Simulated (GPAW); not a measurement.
AlCu:

```xyz
2
Lattice="2.9975 0.0000 0.0000 0.0000 2.9975 0.0000 0.0000 0.0000 2.9975" Properties=species:S:1:pos:R:3 pbc="T T T"
Cu    1.4988    1.4988    1.4988
Al    0.0000    0.0000    0.0000
```

The cell comes from a database or a generator and needn't be the stable form of this composition.

```yaml
Program: GPAW 26.7.0
Task: relaxation of cell and atoms
Functional: PBEsol
Dispersion: D3(BJ)
Potentials_or_basis: PAW data sets generated in the run's folder for this functional
Cutoff: 600 eV
Basis: pw
k_mesh: 9 × 9 × 9
Occupations: fermi-dirac, width 0.05 eV
Spin: no spin polarisation
```

At the start: pressure -8.9 GPa; volume 13.47 Å³/atom.

**Question.** Where does the relaxation end?

**Answer.** Over 4 steps the energy falls by 29.0 meV/atom and the volume is 12.49 Å³/atom (-7.2 %); space group Pm-3m (No. 221, to 0.05 Å).

The path:
```tsv
step	energy change (eV)	largest force (eV/Å)	pressure (GPa)	volume (Å³)
1	0.0000	0.0000	-8.90	26.93
2	-0.0215	0.0000	-7.29	26.50
3	-0.0574	0.0000	1.02	24.79
4	-0.0580	0.0000	-0.09	24.99
```

Final structure:
```
Cu Al
1.0
     2.92349    0.00000    0.00000
     0.00000    2.92349    0.00000
     0.00000    0.00000    2.92349
Cu Al
1 1
Direct
  0.50000 0.50000 0.50000
  0.00000 0.00000 0.00000
```

Caveat: with this Cu data set, volumes or pressures lay over 1.5 % or 2 GPa off other programs in two to four cells of ten; the real-space grid changes only in steps as the cell moves; pairwise dispersion overbinds metals, which lowers pressure and volume.

Timing: the PBEsol+D3(BJ) cell relaxation behind this (2 atoms in its input) needed 52 s (wall time) on one thread of Arm Neoverse V1. The host was shared, so the time is rough.
